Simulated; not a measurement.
**Comparing structures of VO2**

Computed with DFT PBE, scalar-relativistic, plane waves, PAW. All cells share a 420 eV cutoff and Γ-centred k meshes spaced at most 0.3 Å⁻¹ (0.19 for metals, 2π included).

Temperature and zero-point effects are left out. Only the structures computed here compete, so a lower one can exist. The k mesh leaves about 4 meV/atom of noise in metals. Compounds of this kind are mostly antiferromagnets with correlated d electrons. The runs began with parallel moments and used no Hubbard U, so such a phase can lie too high, and one that is known to be stable (NiO, say) can come out unstable. Against the elements the lowest lies at -2.37 eV/atom.

4 of the 5 relaxed structures, chosen for unlike contacts. Contacts of a pair count up to 1.25 times its shortest distance.

```tsv
cell	type or group	contacts	shortest V–O (Å)	V (Å³/atom)	gap on mesh (eV)	ΔE (meV/atom)
A	C2/m	V: 8.5 V + 5.5 O; O: 2.8 V	1.69	11.42	0.00	0
B	Pnma	V: 8 V + 6 O; O: 3 V	1.85	10.91	0.00	65
C	rutile	V: 10 V + 6 O; O: 3 V	1.92	9.94	0.00	27
D	cuprite	V: 14 V + 4 O; O: 2 V	1.79	11.83	0.00	151
```

Task: With H = E + PV at fixed volumes, which structure takes over first under pressure?

Result: Enthalpies over A in meV/atom, with 1 GPa Å³ = 6.24 meV:

```csv
P (GPa),C,B,D
0,27,65,151
1,18,62,153
5,-19,49,164
```

C (rutile) crosses zero first, at 27 / (6.24 × 1.49) = 2.9 GPa. This holds only while the pressure stays small beside the bulk moduli; compression, and phases that weren't computed, would shift it.

Timing: 22 of the runs behind this needed 4.7 s to 16 min of wall time each (median 60 s), on 1 to 8 threads of various Arm Neoverse and Intel Xeon processors (where recorded). Among them: PBE cell relaxation (19 runs), 8.2 s to 16 min each on 1 to 8 threads; PBE relaxation (2 atoms), 87 s on one thread. The times give a sense of scale, and aren't a controlled comparison. Some hosts were shared, so the times are rough. The program was a development build.
